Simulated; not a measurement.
# Bands of AlN

```
Al N
1.0
     0.00000    1.97800    1.97800
     1.97800    0.00000    1.97800
     1.97800    1.97800    0.00000
Al N
1 1
Cartesian
  0.0000 0.0000 0.0000
  1.9780 1.9780 1.9780
```

Atoms are numbered in the order listed.

Conventional cell: a = 3.956 Å, b = 3.956 Å, c = 3.956 Å, α = 90.00°, β = 90.00°, γ = 90.00°. Around Al (atom 1) lie 6 N at 1.98 Å. N (atom 2) has 6 Al at 1.98 Å as nearest neighbours.

The cell comes from COD entry 1523095, which wasn't checked; take it as a given geometry.

Level of theory: DFT, r2SCAN, all-electron LAPW, scalar-relativistic.

Numerical set-up: a Γ-centred 12×12×12 k mesh, Fermi–Dirac smearing of 0.01 eV, basis error target 0.5 meV/atom, no spin polarisation.

Points in fractions of the reciprocal vectors of this cell: Γ (0, 0, 0), X (0.5, 0, 0.5), U (0.625, 0.25, 0.625), K (0.375, 0.375, 0.75), L (0.5, 0.5, 0.5), W (0.5, 0.25, 0.75). The path joins them by straight lines in the order Γ–X–U–K–Γ–L–W–X; legs that retrace an earlier one aren't tabulated. Energies are in eV from the top of the valence band.

Task: Is there a gap, and where are the band edges?

Result: 5.92 eV, indirect from Γ to X (0.5, 0, 0.5).

Task: List the levels between -5 and 5 eV at the symmetry points.

Result: 
Γ: 0.00 (×3)
X: -3.07 (×2)
U: -2.55
K: -2.55
L: -1.27 (×2)
W: -4.13

Kohn–Sham gaps of semilocal functionals usually fall short of measured ones.

Run time: the run behind this (2 atoms in its input) took 14 s of wall time on one thread (processor not recorded). The program was a development build.
